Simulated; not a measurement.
The system is ZrPt.

```
Pt Zr
1.0
     1.71666   -5.20341    0.00000
     1.71666    5.20341    0.00000
     0.00000    0.00000    4.28243
Pt Zr
2 2
Cartesian
  1.7167 0.9602 1.0706
  1.7167 -0.9602 3.2118
  1.7167 3.7334 1.0706
  1.7167 -3.7334 3.2118
```

The cell comes from a database or a generator and needn't be the stable form of this composition.

| Property | Result |
| --- | --- |
| Program | unnamed code |
| Task | single point |
| Functional | PBE |
| Potentials or basis | built-in PAW |
| Cutoff | 420 eV (not typed: the program's choice for these potentials) |
| k mesh | 8 × 8 × 6 |
| Occupations | fermi-dirac, width 0.05 eV |
| Spin | no spin polarisation |

On this cell: pressure 2.3 GPa; largest force 0.069 eV/Å; band gap on the k mesh none (metal or under the smearing width).

The same run follows on a disturbed copy (atoms moved at random, drawn with an rms of 0.05 Å):

```
Pt Zr
1.0
     1.71666   -5.20341    0.00000
     1.71666    5.20341    0.00000
     0.00000    0.00000    4.28243
Pt Zr
2 2
Cartesian
  1.6873 0.9651 1.0524
  1.7087 -0.9532 3.2366
  1.6586 3.7366 1.0875
  1.7055 -3.6960 3.2417
```

**Question.** What changes?

**Answer.** The energy (extrapolated to zero smearing) moves by +4.3 meV/atom; pressure 2.3 GPa; largest force 0.401 eV/Å; band gap on the k mesh none (metal or under the smearing width).

Forces on the atoms (eV/Å):
```
Pt  -0.001  0.016  0.400
Pt  -0.175  0.108 -0.207
Zr   0.256  0.055  0.051
Zr  -0.080 -0.180 -0.245
```

Stress tensor (GPa, compression positive):
```
 2.36 -0.31  0.07
-0.31  1.83  0.37
 0.07  0.37  2.82
```

Cost: of two timed runs behind this (PBE single point; inputs of 4 atoms), the shorter needed 6.1 s of wall time and the longer 20 s, on 2 threads of Arm Neoverse V2. Launch command: `dft run input.yaml --threads 2 --pin off --max-ram 5120MiB --backend cpu --events-out ev --progress --plain --runs-dir out`. The hosts were shared with other jobs. The program was a development build.
